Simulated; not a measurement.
A relaxation computed with an electronic-structure code, from input to last step.

```yaml
crystal:
  lattice:
    - [5.3602403879, 0.0, 0.0]
    - [-2.6801201939, 4.6421043464, 0.0]
    - [0.0, 0.0, 5.2217266762]
  atoms:
    - { symbol: Rb, position: [0.3333333333, 0.6666666667, 0.2786543138] }
    - { symbol: Rb, position: [0.6666666667, 0.3333333333, 0.7213456862] }
    - { symbol: Pt, position: [0.0, 0.0, 0.0] }
    - { symbol: C, position: [0.1121535057, 0.0076900283, 0.4506999475] }
    - { symbol: C, position: [-0.1121535057, -0.0076900283, 0.5493000525] }
basis:
  ecutwfc: 420
kpoints:
  mp_grid: { grid: [6, 6, 6] }
hamiltonian:
  xc: pbe
  dispersion: d3bj
scf:
  occupations: { method: gaussian, width: 0.02 }
output:
  forces: true
  stress: true
  eigenvalues: true
relax:
  adjacent_minimum: "off"
  f_tol: 0.04
  max_steps: 70
  cell: { stress_tol: 0.2 }
```

```bash
dft run input.yaml --threads 2 --pin off --max-ram 5120MiB --backend cpu --events-out ev --progress --plain --runs-dir out
```

Computed with DFT PBE+D3(BJ), scalar-relativistic, plane waves, PAW.

Of 11 frames 10 are shown, positions in Å and forces in eV/Å; the SCF threshold varies from step to step. Steps run on the plane waves of an earlier cell, with a Pulay correction in the pressure. The basis is chosen afresh for the last frame, the zero of the energies, and can be on the way; energy and pressure step there, also at an unchanged geometry. The mark taken_back stands on steps that the optimiser undid.

```xyz
5
Lattice="5.3602 0.0000 0.0000 -2.6801 4.6421 0.0000 0.0000 0.0000 5.2217" Properties=species:S:1:pos:R:3:forces:R:3 pbc="T T T" step=1 free_energy_over_end_meV_per_atom=658.16 pressure_GPa=-1.37
Rb    0.0000    3.0947    1.4551    0.3020   -0.4560   -0.3600
Rb    2.6801    1.5474    3.7667   -0.3020    0.4560    0.3600
Pt    0.0000    0.0000    0.0000    0.0000    0.0000    0.0000
C     0.5806    0.0357    2.3534   -1.1170    0.1290   -1.7870
C    -0.5806   -0.0357    2.8683    1.1170   -0.1290    1.7870
5
Lattice="5.4455 -0.0299 -0.0542 -2.7487 4.6995 0.0480 -0.0528 0.0235 5.0676" Properties=species:S:1:pos:R:3:forces:R:3 pbc="T T T" step=2 free_energy_over_end_meV_per_atom=393.78 pressure_GPa=-2.54
Rb    0.0164    3.0686    1.3654    0.0940   -0.0280   -0.0930
Rb    2.6277    1.6245    3.6961   -0.0940    0.0280    0.0930
Pt    0.0000    0.0000    0.0000    0.0000    0.0000    0.0000
C     0.4769    0.0607    2.1116   -3.7170   -0.4140   -0.9990
C    -0.5297   -0.0372    2.9560    3.7170    0.4140    0.9990
5
Lattice="5.4900 -0.0570 -0.0947 -2.7943 4.7317 0.0768 -0.0922 0.0331 4.9754" Properties=species:S:1:pos:R:3:forces:R:3 pbc="T T T" step=3 free_energy_over_end_meV_per_atom=298.89 pressure_GPa=-1.06
Rb    0.0216    3.0524    1.3233   -0.0200    0.2330    0.0670
Rb    2.5818    1.6554    3.6342    0.0200   -0.2330   -0.0670
Pt    0.0000    0.0000    0.0000    0.0000    0.0000    0.0000
C     0.3653    0.0684    1.9093   -4.7740   -0.7810    4.3860
C    -0.4575   -0.0353    3.0661    4.7740    0.7810   -4.3860
5
Lattice="5.5227 -0.0845 -0.1867 -2.8345 4.6824 0.1254 -0.1819 0.0360 5.1263" Properties=species:S:1:pos:R:3:forces:R:3 pbc="T T T" step=4 free_energy_over_end_meV_per_atom=55.26 pressure_GPa=0.07
Rb   -0.0787    3.1193    1.4084    0.0960   -0.0210    0.0320
Rb    2.5850    1.5146    3.6566   -0.0960    0.0210   -0.0320
Pt    0.0000    0.0000    0.0000    0.0000    0.0000    0.0000
C     0.1328    0.0262    1.9607   -1.3580   -0.1410    0.4400
C    -0.3146    0.0098    3.1656    1.3580    0.1410   -0.4400
5
Lattice="5.4416 -0.0570 -0.1916 -2.7701 4.6610 0.1054 -0.1867 0.0108 5.2034" Properties=species:S:1:pos:R:3:forces:R:3 pbc="T T T" step=5 free_energy_over_end_meV_per_atom=3.45 pressure_GPa=-0.08
Rb   -0.1022    3.0980    1.4588    0.0430    0.0000    0.0040
Rb    2.5869    1.5168    3.6584   -0.0430    0.0000   -0.0040
Pt    0.0000    0.0000    0.0000    0.0000    0.0000    0.0000
C    -0.0700    0.0037    1.9631    0.0220   -0.0200    0.4890
C    -0.1167    0.0070    3.2403   -0.0220    0.0200   -0.4890
5
Lattice="5.3404 -0.0182 0.0002 -2.6859 4.6524 0.0264 0.0002 0.0298 5.2510" Properties=species:S:1:pos:R:3:forces:R:3 pbc="T T T" step=7 free_energy_over_end_meV_per_atom=2.86 pressure_GPa=-0.82 taken_back
Rb    0.0179    3.0976    1.4761   -0.0760   -0.0010    0.0030
Rb    2.6368    1.5664    3.8015    0.0760    0.0010   -0.0030
Pt    0.0000    0.0000    0.0000    0.0000    0.0000    0.0000
C     0.0118    0.0043    1.9817   -0.0570    0.0590    0.9400
C    -0.0116    0.0255    3.2693    0.0570   -0.0590   -0.9400
5
Lattice="5.3777 -0.0235 -0.0711 -2.7092 4.6496 0.0464 -0.0692 0.0122 5.2189" Properties=species:S:1:pos:R:3:forces:R:3 pbc="T T T" step=8 free_energy_over_end_meV_per_atom=0.33 pressure_GPa=-0.01
Rb   -0.0320    3.0946    1.4588   -0.0010    0.0050    0.0030
Rb    2.6312    1.5437    3.7354    0.0010   -0.0050   -0.0030
Pt    0.0000    0.0000    0.0000    0.0000    0.0000    0.0000
C    -0.0214    0.0033    1.9735   -0.0060   -0.0010    0.0120
C    -0.0478    0.0089    3.2454    0.0060    0.0010   -0.0120
5
Lattice="5.3541 0.0009 0.0042 -2.6762 4.6429 0.0006 0.0041 0.0031 5.2239" Properties=species:S:1:pos:R:3:forces:R:3 pbc="T T T" step=9 free_energy_over_end_meV_per_atom=-0.02 pressure_GPa=-0.06
Rb    0.0027    3.0949    1.4599   -0.0030    0.0010   -0.0040
Rb    2.6792    1.5521    3.7688    0.0030   -0.0010    0.0040
Pt    0.0000    0.0000    0.0000    0.0000    0.0000    0.0000
C     0.0018    0.0007    1.9755   -0.0020    0.0040    0.0460
C     0.0023    0.0024    3.2484    0.0020   -0.0040   -0.0460
5
Lattice="5.3579 -0.0013 0.0011 -2.6800 4.6419 0.0016 0.0010 0.0024 5.2210" Properties=species:S:1:pos:R:3:forces:R:3 pbc="T T T" step=10 free_energy_over_end_meV_per_atom=-0.01 pressure_GPa=0.04
Rb   -0.0009    3.0989    1.4482    0.0010   -0.0120    0.0110
Rb    2.6797    1.5441    3.7754   -0.0010    0.0120   -0.0110
Pt    0.0000    0.0000    0.0000    0.0000    0.0000    0.0000
C     0.0011    0.0005    1.9747   -0.0050    0.0070   -0.0210
C    -0.0001    0.0019    3.2463    0.0050   -0.0070    0.0210
5
Lattice="5.3579 -0.0013 0.0011 -2.6800 4.6419 0.0016 0.0010 0.0024 5.2210" Properties=species:S:1:pos:R:3:forces:R:3 pbc="T T T" step=11 free_energy_over_end_meV_per_atom=0.00 pressure_GPa=0.05
Rb   -0.0009    3.0989    1.4482    0.0010   -0.0120    0.0110
Rb    2.6797    1.5441    3.7754   -0.0010    0.0120   -0.0110
Pt    0.0000    0.0000    0.0000    0.0000    0.0000    0.0000
C     0.0011    0.0005    1.9747   -0.0050    0.0070   -0.0210
C    -0.0001    0.0019    3.2463    0.0050   -0.0070    0.0210
```

The run took 110 s on 2 threads of Arm Neoverse V2, with other jobs on the host, peak memory 0.6 GiB.

Spin–orbit coupling is left out, which can shift energies with elements as heavy as these.